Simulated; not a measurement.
Polymorphs of Bi₂Te₂Se

These are results of DFT PBE, scalar-relativistic, plane waves, PAW, not measurements. Settings: cutoff 420 eV, Γ-centred meshes spaced at most about 0.3 Å⁻¹, and about 0.25 Å⁻¹ or finer for metals (2π included), Gaussian smearing. No spin polarisation.

Energies over the elements count from the elements' standard structures at the same level, with no fitted energy shifts.

These are static total energies at zero pressure. Larger cells and other orderings weren't all tried, so the list isn't exhaustive. Weakly bound directions are ill-defined at this level, which has no dispersion term (R-3m), and this can change margins and order among such cells. Spin–orbit coupling, which can matter for Bi and Te, is left out. Kohn–Sham gaps at this level usually fall short of measured ones. The missing spin–orbit coupling can work the other way here. The reference forms of Se and Te are held partly by dispersion forces, which this level lacks.

Invented guesses and database cells were relaxed alike, and ends that match in structure were merged. ΔE counts from the first row. Coordination counts Se or Te atoms around Bi (for each partner element, those within 1.25 times its shortest distance or 1.15 times the sum of covalent radii, where it is the nearest in units of that sum or under 1.3; a plus sign parts groups by distance over the sum of covalent radii; a slash parts the counts of unlike sites). The ends were matched against large subsets of the Crystallography Open Database and the Materials Project, so a missing match doesn't prove that a structure is unreported.

| # | reached from | type and space group | atoms | Å³/atom | coordination | ΔE (meV/atom) | gap on mesh (eV) | in databases |
| --- | --- | --- | --- | --- | --- | --- | --- | --- |
| 1 | a Materials Project cell | R-3m (No. 166) | 5 | 35.0 | Bi 6 | 0 | 0.50 | Materials Project |
| 2 | random cell | I-4m2 (No. 119) | 5 | 34.4 | Bi 2/4 | 533 | 0.00 | no match |
| 3 | random cell | P4mm (No. 99) | 5 | 37.0 | Bi 1+1 | 550 | 0.00 | no match |
| 4 | random cell | P6/mmm (No. 191) | 5 | 44.3 | Bi 1+6 | 596 | 0.00 | no match |

The lowest: Space group R-3m (No. 166), trigonal, a = 4.350 Å, c = 32.023 Å. Around Bi lie 3 Te at 3.07 Å and 3 Se at 3.13 Å; around Te lie 3 Bi at 3.07 Å; around Se lie 6 Bi at 3.13 Å. Its energy over the elements is −0.306 eV/atom. A negative formation energy is needed for stability but isn't enough: competing phases decide. Materials Project cells can be hypothetical, and an observed structure of this formula, if there is one, may be missing.

```cif
data_structure
_symmetry_space_group_name_H-M 'R-3m:H'
_symmetry_Int_Tables_number 166
_cell_length_a 4.3501
_cell_length_b 4.3501
_cell_length_c 32.0228
_cell_angle_alpha 90.000
_cell_angle_beta 90.000
_cell_angle_gamma 120.000
_cell_volume 524.78
loop_
_atom_site_label
_atom_site_type_symbol
_atom_site_symmetry_multiplicity
_atom_site_Wyckoff_symbol
_atom_site_fract_x
_atom_site_fract_y
_atom_site_fract_z
_atom_site_occupancy
Bi1 Bi 6 c 0.66667 0.33333 0.94176 1
Te1 Te 6 c 0.33333 0.66667 0.88664 1
Se1 Se 3 a 0.00000 0.00000 0.00000 1
```

The second: Space group I-4m2 (No. 119), tetragonal, a = 5.938 Å, c = 9.746 Å. Bi on its first site is surrounded by 4 Te at 3.05 Å; Bi on its second site has 2 Te at 3.12 Å; Te has 2 Se at 3.05 Å, 3 Bi at 3.05–3.12 Å and 1 Te at 3.51 Å; Se has 4 Te at 3.05 Å. Counting Se or Te atoms around Bi, the first has Bi 6 and the second has Bi 2/4. Cells relaxed within their symmetry can be saddle points. Some structure types and database cells were kept out of the candidates from the start, so a known form may be missing.
